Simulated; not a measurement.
## ⁸⁵Rb nuclear quadrupole resonance in Rb₃ZnH₅

Cell: a computed structure from the Materials Project (it need not be an observed phase), atoms as given.

Space group I4/mcm (No. 140); a = 7.8448, c = 11.6103 Å.

| site | Wyckoff | site symmetry | x | y | z |
| --- | --- | --- | --- | --- | --- |
| Rb1 | 8h | m.2m | 0.6798 | 0.1798 | 0.0000 |
| Rb5 | 4a | 422 | 0.0000 | 0.0000 | 0.2500 |
| Zn | 4b | -42m | 0.5000 | 0.0000 | 0.2500 |
| H9 | 16l | ..m | 0.6200 | 0.1200 | 0.3341 |
| H17 | 4c | 4/m.. | 0.0000 | 0.0000 | 0.5000 |

One atom of each set is listed; the run and its k-mesh use a cell of 18 atoms with edges of 8.03, 8.03, 8.03 Å.

Level of theory: DFT, PBE, plane waves and PAW, scalar-relativistic, 420 eV cutoff, Γ-centred 5×5×5 k-points, Fermi–Dirac smearing 0.02 eV.

⁸⁵Rb: I = 5/2, Q = 276.0 mb (year-2017 value). Static lattice, zero field.

Task: Predict the zero-field ⁸⁵Rb lines of each site.

Result: For I = 5/2 and η = 0 the lines are 3|C_Q|/20 and twice that; η pulls their ratio below 2.

```
site  atoms  V_zz (10²¹ V/m²)  C_Q (MHz)     η  line frequencies (MHz)
 Rb1      4             -3.07      -20.5  0.02              3.08, 6.15
 Rb5      2             -3.29      -22.0  0.00              3.30, 6.59
```

Task: And for ⁸⁷Rb (I = 3/2, Q = 133.5 mb) on Rb5?

Result: C_Q scales with Q to -10.6 MHz, with lines at 5.32 MHz.

An axis of threefold or higher order runs through Rb5, so V_zz lies along it and η is zero.

Without spin–orbit coupling (the program notes it for Rb) the gradients can shift by some per cent, and by up to a factor of two, as the program warns.

Hardware: 1 thread of Arm Neoverse V1 (aarch64; 8 cores open to the job, memory cap 2.5 GiB, no GPU), a shared host with a load of 0.2 a core. Wall time 38 s, CPU time 37 s, peak memory 0.73 GiB.
